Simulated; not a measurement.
**CaCl2: the effect of functional**

Crystal: CaCl2.

```
Ca Cl
1.0
     6.40524    0.00000    0.00000
     0.00000    6.40524    0.00000
     0.00000    0.00000    4.18433
Ca Cl
2 4
Cartesian
  0.0000 0.0000 0.0000
  3.2026 3.2026 2.0922
  1.2605 5.1447 2.0922
  1.9421 1.9421 0.0000
  5.1447 1.2605 2.0922
  4.4631 4.4631 0.0000
```

The cell comes from a database or a generator and needn't be the stable form of this composition.

Alike in all runs:

```yaml
Program: an electronic-structure code
Task: band structure
Potentials_or_basis: built-in PAW
Cutoff: "420 eV (not typed: the program's choice for these potentials)"
k_mesh: 4 × 4 × 7
Occupations: fermi-dirac, width 0.05 eV
Spin: no spin polarisation
```

| functional | gap on the mesh (eV) | pressure (GPa) | largest force (eV/Å) |
| --- | --- | --- | --- |
| LDA | ? | ? | ? |
| PBE | 5.34 | 0.6 | 0.01 |
| PBEsol | 5.23 | -1.1 | 0.05 |

Question: What does the run with functional LDA give?

Answer: gap on the mesh 5.05 eV; pressure -2.9 GPa; largest force 0.08 eV/Å.

Caveats: the PAW data sets come from PBE, with cores solved anew for the run's functional, which leaves a small shift of forces and pressure (some runs).

Wall times with 6 atoms in the input: PBE band structure, 45 s; PBEsol band structure, 47 s; LDA band structure, 56 s. They ran on 2 threads of Intel Xeon at 2.5 GHz (Skylake/Cascade Lake). This isn't a like-for-like benchmark. The hosts were shared, and the program was a development build.
